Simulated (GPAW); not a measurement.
# CoSi (P2_13) in GPAW: relaxation of cell and atoms with PBE+D3(BJ)

Aim: the relaxation of cell and atoms of CoSi with PBE+D3(BJ).

Program: GPAW 26.7.0. These are calculated values, not measurements. Logs are shortened: lines on timing, memory, paths and dates and some standing lists are left out, and cuts for length are marked. The log counts tension as positive stress, the text compression.

### Step 1. Starting point

It takes space group P2_13 (No. 198, cubic). The conventional cell has a = 4.438 Å, b = 4.438 Å, c = 4.438 Å, α = 90.00°, β = 90.00°, γ = 90.00°. Co (site symmetry 3) has 7 Si at 2.28 to 2.47 Å as nearest neighbours. Si (site symmetry 3) is surrounded by 7 Co at 2.28 to 2.47 Å.

### Step 2. Relaxation of cell and atoms, PBE+D3(BJ), collinear spin, ferromagnetic start

Contents of run.py:

```python
from ase.calculators.mixing import SumCalculator
from ase.filters import FrechetCellFilter
from ase.io import read, write
from ase.optimize import BFGS
from dftd3.ase import DFTD3
from gpaw import GPAW, PW

atoms = read('CoSi.xyz')
atoms.set_initial_magnetic_moments([2.0, 2.0, 2.0, 2.0, 0.0, 0.0, 0.0, 0.0])

calc = GPAW(mode=PW(600),
            xc='PBE',
            kpts={'size': (6, 6, 6), 'gamma': True},
            occupations={'name': 'fermi-dirac', 'width': 0.05},
            nbands=51,
            convergence={'density': 1e-05, 'forces': 0.0001},
            maxiter=150,
            txt='gpaw.txt')
atoms.calc = SumCalculator([calc, DFTD3(method='pbe', damping='d3bj')])
opt = BFGS(FrechetCellFilter(atoms), trajectory='relax.traj', logfile='-')
done = opt.run(fmax=0.05, steps=60)
calc.write('gs.gpw')
write('result.traj', atoms)
print('Converged:', done)
print('Cell:', atoms.cell.cellpar().round(4))
print('Volume:', round(atoms.get_volume(), 4))
print(atoms.get_scaled_positions().round(5))
```

Contents of CoSi.xyz:

```xyz
8
Lattice="4.4380000000 0.0000000000 0.0000000000 0.0000000000 4.4380000000 0.0000000000 0.0000000000 0.0000000000 4.4380000000" Properties=species:S:1:pos:R:3 pbc="T T T"
Co     3.8166800000      2.8403200000      1.5976800000
Co     2.8403200000      1.5976800000      3.8166800000
Co     1.5976800000      3.8166800000      2.8403200000
Co     0.6213200000      0.6213200000      0.6213200000
Si     0.6967660000      1.5222340000      2.9157660000
Si     1.5222340000      2.9157660000      0.6967660000
Si     2.9157660000      0.6967660000      1.5222340000
Si     3.7412340000      3.7412340000      3.7412340000
```

Potentials or basis: GPAW PAW data sets (gpaw-data 1.2.1), pw.

Run with:

```bash
$ OMP_NUM_THREADS=1 python run.py
```

gpaw.txt:

```text
__  _  _
 | _ |_)|_||  |
 |__||  | ||/\| - 26.7.0

Input parameters:
  mode=PW(ecut=600.0),
  convergence={'density': 1e-05, 'forces': 0.0001},
  kpts=MonkhorstPack(size=(6, 6, 6), gamma=True),
  maxiter=150,
  nbands=51,
  occupations=Occupations(name='fermi-dirac', width=0.05),
  xc=XC(name='PBE')

Diagonalizing LCAO Hamiltonian
Converting LCAO to pw mode
    .----------.
   /|        Si|
  / |   Co     |
 *  |    Co    |
 |  Si      Co |
 |  .--Si------.
 | /     Si   /
 |/Co        /
 *----------*

Atoms  # Å, Bohr magnetons
|   | symbol |        x |        y |        z |    initial magnetic moments |
|---|--------|----------|----------|----------|-----------------------------|
| 0 |     Co | 3.816680 | 2.840320 | 1.597680 | ( 0.0000,  0.0000,  2.0000) |
| 1 |     Co | 2.840320 | 1.597680 | 3.816680 | ( 0.0000,  0.0000,  2.0000) |
| 2 |     Co | 1.597680 | 3.816680 | 2.840320 | ( 0.0000,  0.0000,  2.0000) |
| 3 |     Co | 0.621320 | 0.621320 | 0.621320 | ( 0.0000,  0.0000,  2.0000) |
| 4 |     Si | 0.696766 | 1.522234 | 2.915766 | ( 0.0000,  0.0000,  0.0000) |
| 5 |     Si | 1.522234 | 2.915766 | 0.696766 | ( 0.0000,  0.0000,  0.0000) |
| 6 |     Si | 2.915766 | 0.696766 | 1.522234 | ( 0.0000,  0.0000,  0.0000) |
| 7 |     Si | 3.741234 | 3.741234 | 3.741234 | ( 0.0000,  0.0000,  0.0000) |

Unit cell  # Å
| periodic |        x |        y |        z |  lengths |    angles |
|----------|----------|----------|----------|----------|-----------|
|      yes | 4.438000 | 0.000000 | 0.000000 | 4.438000 | 90.000000 |
|      yes | 0.000000 | 4.438000 | 0.000000 | 4.438000 | 90.000000 |
|      yes | 0.000000 | 0.000000 | 4.438000 | 4.438000 | 90.000000 |

Number of symmetries: 3
Symmetry operations  # r_c * U_cc + t_c -> r_c
|   | kind |            matrix            |
|---|------|------------------------------|
| 0 |  E   |  1, 0, 0,  0, 1, 0,  0, 0, 1 |
| 1 |  C3  |  0, 1, 0,  0, 0, 1,  1, 0, 0 |
| 2 |  C3  |  0, 0, 1,  1, 0, 0,  0, 1, 0 |

BZ-sampling:
  Number of BZ points: 216
  Number of IBZ points: 40

  Monkhorst-Pack size: [6, 6, 6]
  Monkhorst-Pack shift: [0.08333333333333333, 0.08333333333333333, 0.08333333333333333]

K-points  # in reciprocal-cell coordinates
|     |                                coordinates |     weight |
|-----|--------------------------------------------|------------|
|   0 | (  0.00000000,   0.00000000,   0.00000000) | 0.00462963 |
|   1 | (  0.16666667,   0.00000000,  -0.16666667) | 0.02777778 |
|   2 | (  0.16666667,   0.00000000,   0.00000000) | 0.02777778 |
|   3 | (  0.16666667,   0.16666667,  -0.16666667) | 0.02777778 |
|   4 | (  0.16666667,   0.16666667,   0.00000000) | 0.02777778 |
|   5 | (  0.16666667,   0.16666667,   0.16666667) | 0.00925926 |
|   6 | (  0.33333333,  -0.16666667,  -0.33333333) | 0.02777778 |
|   7 | (  0.33333333,  -0.16666667,  -0.16666667) | 0.02777778 |
|   8 | (  0.33333333,  -0.16666667,   0.00000000) | 0.02777778 |
|   9 | (  0.33333333,  -0.16666667,   0.16666667) | 0.02777778 |
| ... |                                            |            |
|  39 | (  0.50000000,   0.50000000,   0.50000000) | 0.00462963 |

Plane wave coefficients: 2968
Cutoff: 600.0 eV

Spin-components: 2 (collinear spins)
Bands:           51
Projectors:      44
Spin-degeneracy: 1
Datatype:        complex128

Parallelization:
  kpt:    1
  domain: 1
  band:   1

Density:
  Valence electrons: 52.0
  Components: 2
  Grid points: [27 27 27]
  Charge: 0.0  # |e|
[... 1225 lines left out ...]
|         33 |        15.899 |     0.000 |        15.899 |     0.000 |
|         34 |        15.899 |     0.000 |        15.899 |     0.000 |
|        ... |               |           |               |           |
|         50 |        29.577 |     0.000 |        29.577 |     0.000 |

No gap
No difference between direct/indirect transitions

Stress tensor  # eV/Ang^3
|         x |         y |         z |
|-----------|-----------|-----------|
| -0.044871 |  0.000001 |  0.000001 |
|  0.000001 | -0.044871 |  0.000001 |
|  0.000001 |  0.000001 | -0.044871 |

Forces  # eV/Ang
|        x |        y |        z |
|----------|----------|----------|
|  0.01538 | -0.01504 |  0.01504 |  # Co   0
| -0.01504 |  0.01504 |  0.01538 |  # Co   1
|  0.01504 |  0.01538 | -0.01504 |  # Co   2
| -0.01534 | -0.01534 | -0.01534 |  # Co   3
| -0.03700 |  0.03706 | -0.03704 |  # Si   4
|  0.03706 | -0.03704 | -0.03700 |  # Si   5
| -0.03704 | -0.03700 |  0.03706 |  # Si   6
|  0.03696 |  0.03696 |  0.03696 |  # Si   7

Interpolating wave functions to new cell

                Si
           CoCo
        Si
                Co
          SiSi
       Co

Atoms  # Å, Bohr magnetons
|   | symbol |        x |        y |        z |    initial magnetic moments |
|---|--------|----------|----------|----------|-----------------------------|
| 0 |     Co | 3.747100 | 2.838056 | 1.552021 | ( 0.0000,  0.0000,  0.0000) |
| 1 |     Co | 2.838056 | 1.552021 | 3.747100 | ( 0.0000,  0.0000,  0.0000) |
| 2 |     Co | 1.552021 | 3.747100 | 2.838056 | ( 0.0000,  0.0000,  0.0000) |
| 3 |     Co | 0.642981 | 0.642981 | 0.642981 | ( 0.0000,  0.0000, -0.0000) |
| 4 |     Si | 0.685911 | 1.509131 | 2.880948 | ( 0.0000,  0.0000,  0.0000) |
| 5 |     Si | 1.509131 | 2.880948 | 0.685911 | ( 0.0000,  0.0000,  0.0000) |
| 6 |     Si | 2.880948 | 0.685911 | 1.509131 | ( 0.0000,  0.0000,  0.0000) |
| 7 |     Si | 3.704164 | 3.704164 | 3.704164 | ( 0.0000,  0.0000, -0.0000) |

Unit cell  # Å
| periodic |         x |         y |         z |  lengths |    angles |
|----------|-----------|-----------|-----------|----------|-----------|
|      yes |  4.390079 | -0.000000 | -0.000000 | 4.390079 | 90.000010 |
|      yes | -0.000000 |  4.390079 | -0.000000 | 4.390079 | 90.000010 |
|      yes | -0.000000 | -0.000000 |  4.390079 | 4.390079 | 90.000010 |

Number of symmetries: 3
Symmetry operations  # r_c * U_cc + t_c -> r_c
|   | kind |            matrix            |
|---|------|------------------------------|
| 0 |  E   |  1, 0, 0,  0, 1, 0,  0, 0, 1 |
| 1 |  C3  |  0, 1, 0,  0, 0, 1,  1, 0, 0 |
| 2 |  C3  |  0, 0, 1,  1, 0, 0,  0, 1, 0 |

BZ-sampling:
  Number of BZ points: 216
  Number of IBZ points: 40

  Monkhorst-Pack size: [6, 6, 6]
  Monkhorst-Pack shift: [0.08333333333333333, 0.08333333333333333, 0.08333333333333333]

K-points  # in reciprocal-cell coordinates
|     |                                coordinates |     weight |
|-----|--------------------------------------------|------------|
|   0 | (  0.00000000,   0.00000000,   0.00000000) | 0.00462963 |
|   1 | (  0.16666667,   0.00000000,  -0.16666667) | 0.02777778 |
|   2 | (  0.16666667,   0.00000000,   0.00000000) | 0.02777778 |
|   3 | (  0.16666667,   0.16666667,  -0.16666667) | 0.02777778 |
|   4 | (  0.16666667,   0.16666667,   0.00000000) | 0.02777778 |
|   5 | (  0.16666667,   0.16666667,   0.16666667) | 0.00925926 |
|   6 | (  0.33333333,  -0.16666667,  -0.33333333) | 0.02777778 |
|   7 | (  0.33333333,  -0.16666667,  -0.16666667) | 0.02777778 |
|   8 | (  0.33333333,  -0.16666667,   0.00000000) | 0.02777778 |
|   9 | (  0.33333333,  -0.16666667,   0.16666667) | 0.02777778 |
| ... |                                            |            |
|  39 | (  0.50000000,   0.50000000,   0.50000000) | 0.00462963 |

Plane wave coefficients: 2872
Cutoff: 600.0 eV

Spin-components: 2 (collinear spins)
Bands:           51
Projectors:      44
Spin-degeneracy: 1
Datatype:        complex128

Parallelization:
  kpt:    1
  domain: 1
  band:   1

Density:
  Valence electrons: 52.0
  Components: 2
  Grid points: [25 25 25]
  Charge: 0.0  # |e|

Potential:
  Grid points: [25 25 25]

species:
  Co:
    name:    Cobalt
    Z:       27.0
    valence: 9
    core:    18
    charge:  0.0  # [|e|]
    compensation charges:
      type: gauss
      rc: 0.32  # [Å]
      lmax: 2
    cutoffs:
      filter: 1.87  # [Å]
      core: 2.55  # [Å]
    projectors
    | kind |    occ | energy [eV] | rcut [Å] |
    |------|--------|-------------|----------|
    |   4s |  2.000 |      -5.469 |    1.005 |
    |   4p |  0.000 |      -1.277 |    1.058 |
    |   3d |  7.000 |      -8.205 |    1.005 |
    |    s |        |      21.742 |    1.005 |
    |    p |        |      25.934 |    1.058 |
    |    d |        |      19.007 |    1.005 |
[... 112 lines left out ...]
Fermi level: 12.295
Eigenvalues  # (at kpt = [0.000, 0.000, 0.000])
| band index |      eig [eV] | occ [0-1] |      eig [eV] | occ [0-1] |
|------------|---------------|-----------|---------------|-----------|
|          0 |        -1.716 |     1.000 |        -1.716 |     1.000 |
|        ... |               |           |               |           |
|         19 |        11.317 |     1.000 |        11.317 |     1.000 |
|         20 |        11.317 |     1.000 |        11.317 |     1.000 |
|         21 |        11.317 |     1.000 |        11.317 |     1.000 |
|         22 |        11.460 |     1.000 |        11.460 |     1.000 |
|         23 |        11.460 |     1.000 |        11.460 |     1.000 |
|         24 |        12.261 |     0.664 |        12.261 |     0.664 |
[... 8 lines left out ...]
|         33 |        15.934 |     0.000 |        15.934 |     0.000 |
|         34 |        15.934 |     0.000 |        15.934 |     0.000 |
|        ... |               |           |               |           |
|         50 |        29.627 |     0.000 |        29.627 |     0.000 |

No gap
No difference between direct/indirect transitions

Stress tensor  # eV/Ang^3
|         x |         y |         z |
|-----------|-----------|-----------|
| -0.048237 | -0.000035 | -0.000035 |
| -0.000035 | -0.048237 | -0.000035 |
| -0.000035 | -0.000035 | -0.048237 |

Forces  # eV/Ang
|        x |        y |        z |
|----------|----------|----------|
|  0.00507 | -0.00506 |  0.00517 |  # Co   0
| -0.00506 |  0.00517 |  0.00507 |  # Co   1
|  0.00517 |  0.00507 | -0.00506 |  # Co   2
| -0.00499 | -0.00499 | -0.00499 |  # Co   3
|  0.00816 | -0.00817 |  0.00801 |  # Si   4
| -0.00817 |  0.00801 |  0.00816 |  # Si   5
|  0.00801 |  0.00816 | -0.00817 |  # Si   6
| -0.00817 | -0.00817 | -0.00817 |  # Si   7

# Writing to gs.gpw (mode='')
```

Wall time 29 min (1 thread of Arm Neoverse V1, shared host); peak memory 0.63 GiB.

What came out:

| Quantity | Value |
| --- | --- |
| Free energy | -63.4089 eV |
| Relaxed volume | 10.58 Å³/atom |
| Relaxed cell | a = 4.390 Å, b = 4.390 Å, c = 4.390 Å, α = 90.00°, β = 90.00°, γ = 90.00° |
| Space group after relaxing (to 0.05 Å) | P2_13 (No. 198) |
| Energy gained by relaxing | 10.1 meV/atom |
| Ionic steps | 6 |
| Pressure after relaxing | -0.2 GPa |
| Largest force after relaxing | 0.013 eV/Å |
| Band gap on the k mesh | none (metal or under the smearing width) |
| Net moment | 0.00 μB per cell |
| Dispersion energy per atom | -0.506 eV |

Forces on the atoms (eV/Å):
```
Co   0.007 -0.007  0.007
Co  -0.007  0.007  0.007
Co   0.007  0.007 -0.007
Co  -0.007 -0.007 -0.007
Si   0.007 -0.007  0.007
Si  -0.007  0.007  0.007
Si   0.007  0.007 -0.007
Si  -0.007 -0.007 -0.007
```

The path:
```csv
step,energy change (eV),largest force (eV/Å),pressure (GPa),volume (Å³)
1,0.0000,0.3017,-6.59,87.41
2,-0.0120,0.2772,-6.19,87.20
3,-0.0743,0.1234,0.17,84.47
4,-0.0790,0.0887,-0.76,84.82
5,-0.0794,0.0658,-0.69,84.80
6,-0.0804,0.0129,-0.19,84.61
```

Final structure:
```yaml
crystal:
  lattice:
    - [4.39008, 0.00000, 0.00000]
    - [0.00000, 4.39008, 0.00000]
    - [0.00000, 0.00000, 4.39008]
  atoms:
    - { symbol: Co, position: [0.85354, 0.64647, 0.35353] }
    - { symbol: Co, position: [0.64647, 0.35353, 0.85354] }
    - { symbol: Co, position: [0.35353, 0.85354, 0.64647] }
    - { symbol: Co, position: [0.14646, 0.14646, 0.14646] }
    - { symbol: Si, position: [0.15624, 0.34376, 0.65624] }
    - { symbol: Si, position: [0.34376, 0.65624, 0.15624] }
    - { symbol: Si, position: [0.65624, 0.15624, 0.34376] }
    - { symbol: Si, position: [0.84376, 0.84376, 0.84376] }
```

Caveat: each step starts from the last one's moments, so a moment once lost doesn't come back; the starting moments collapsed, and a magnetic state may lie lower; the real-space grid changes only in steps as the cell moves; pairwise dispersion overbinds metals, which lowers pressure and volume.
